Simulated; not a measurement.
A plane-wave DFT run (scalar-relativistic PAW potentials unless the input names others): input and command.

```yaml
crystal:
  lattice:
    - [3.8439011358, 0.0, 0.0]
    - [0.0, 3.8439011358, 0.0]
    - [0.0, 0.0, 3.8439011358]
  atoms:
    - { symbol: In, position: [0.0, 0.0, 0.0] }
    - { symbol: Te, position: [0.5, 0.5, 0.5] }
basis:
  ecutwfc: 420
  ecutrho_ratio: 1
kpoints:
  mp_grid: { grid: [12, 12, 12] }
hamiltonian:
  xc: pbe
scf:
  occupations: { method: gaussian, width: 0.1 }
  max_iter: 80
output:
  forces: true
  eigenvalues: true
  stress: true
```

```bash
dft run input.yaml --threads 1 --pin off --max-ram 2560MiB --backend cpu --events-out ev --progress --plain --runs-dir out
```

Abridged log:
```
Basis set: ecut = 420 eV, 1141 PW (Γ), exchange–correlation on 40×40×40 points (8 copies of the dense FFT grid, shifted against one another)
Bands: 19, of which v1, the nominal top of the filled ones, is band 15 counted from 1 (14 counted from 0)
Symmetry: 48 space group operations
k-points: 84 of 1728
SCF iter   1: F=—  HF=-12578.095877 eV  |F-HF|=—  |Δ(HF+E_count)|=         —  Δρ=2.65e-3  dr2=1.13e-2  ethr=1.77e-3  ⟨swp⟩=6.0  Hψ=8167  notcnv=0
SCF iter   2: F=—  HF=-12578.092662 eV  |F-HF|=—  |Δ(HF+E_count)|=   3.21e-3  Δρ=1.39e-3  dr2=2.99e-3  ethr=3.89e-5  ⟨swp⟩=1.2  Hψ=2312  notcnv=0
SCF iter   3: F=—  HF=-12578.091989 eV  |F-HF|=—  |Δ(HF+E_count)|=   6.73e-4  Δρ=4.07e-4  dr2=1.46e-4  ethr=1.03e-5  ⟨swp⟩=2.7  Hψ=2251  notcnv=0
SCF iter   4: F=—  HF=-12578.091954 eV  |F-HF|=—  |Δ(HF+E_count)|=   3.50e-5  Δρ=1.63e-4  dr2=1.62e-5  ethr=5.04e-7  ⟨swp⟩=2.7  Hψ=2400  notcnv=0
SCF iter   5: F=—  HF=-12578.091549 eV  |F-HF|=—  |Δ(HF+E_count)|=   4.05e-4  Δρ=5.19e-5  dr2=2.15e-6  ethr=5.60e-8  ⟨swp⟩=2.7  Hψ=2777  notcnv=0
SCF iter   6: F=—  HF=-12578.091550 eV  |F-HF|=—  |Δ(HF+E_count)|=   1.56e-7  Δρ=1.59e-5  dr2=1.41e-7  ethr=7.42e-9  ⟨swp⟩=2.1  Hψ=2066  notcnv=0
SCF iter   7: F=-12578.091550 eV  HF=-12578.091550 eV  |F-HF|=1.20e-9  |Δ(HF+E_count)|=   7.65e-9  Δρ=2.19e-6  dr2=2.45e-9  ethr=3.45e-10  ⟨swp⟩=6.4  Hψ=7263  notcnv=0
SCF 1 converged in 7 iterations: F = -12578.091550 eV  dr2 = 2.45e-9
SCF converged after 7 iterations
Free energy (F): -12578.091550 eV
Harris-Foulkes:  -12578.091550 eV  (|F-HF|=1.20e-9)
Internal energy: -12578.081077 eV  (E = F + TS)
E sigma→0 (E₀):  -12578.086313 eV
Entropy (-TS):   -0.010473 eV (-5.236 meV/atom)
Fermi energy:    9.989690 eV
--- Forces (eV/Å), atoms counted from 1 ---
  atom   1  In     0.00000000     0.00000000     0.00000000
  atom   2  Te     0.00000000     0.00000000     0.00000000
--- Stress (GPa, compression-positive) ---
        1.162348       0.000000       0.000000
        0.000000       1.162348       0.000000
        0.000000       0.000000       1.162348
  P = ⅓ Tr σ = 1.1623 GPa (11.623 kbar)
```

Question: What is wrong with this input?

Answer: The fault is a density cutoff too low for products of the waves, which reach up to 4 times the waves' cutoff (basis.ecutrho_ratio: not typed → 1, the first being the value of the sound run). Setting it back cures it. The log, from which this was withheld above, says: «Warning: basis.ecutrho_ratio = 1 (ecutrho = 420 eV) is below the records' recommended 1680 eV» «settings of this run that can trade accuracy for cost: basis.ecutrho_ratio < 4. Do not mix this run's numbers with those of runs without the same settings; the input reference describes each key» The run converged all the same, with an energy at zero smearing 66.47 meV/atom below the reference's, pressure 1.16 GPa, largest force 0.000 eV/Å, no gap on the mesh, so convergence alone doesn't show that an input is right. A reference run from the same start on usual settings converged with pressure 1.22 GPa, largest force 0.000 eV/Å, no gap on the mesh.

The run took 5 s on 1 thread of Arm Neoverse V2, on a shared host, peak memory 0.36 GiB.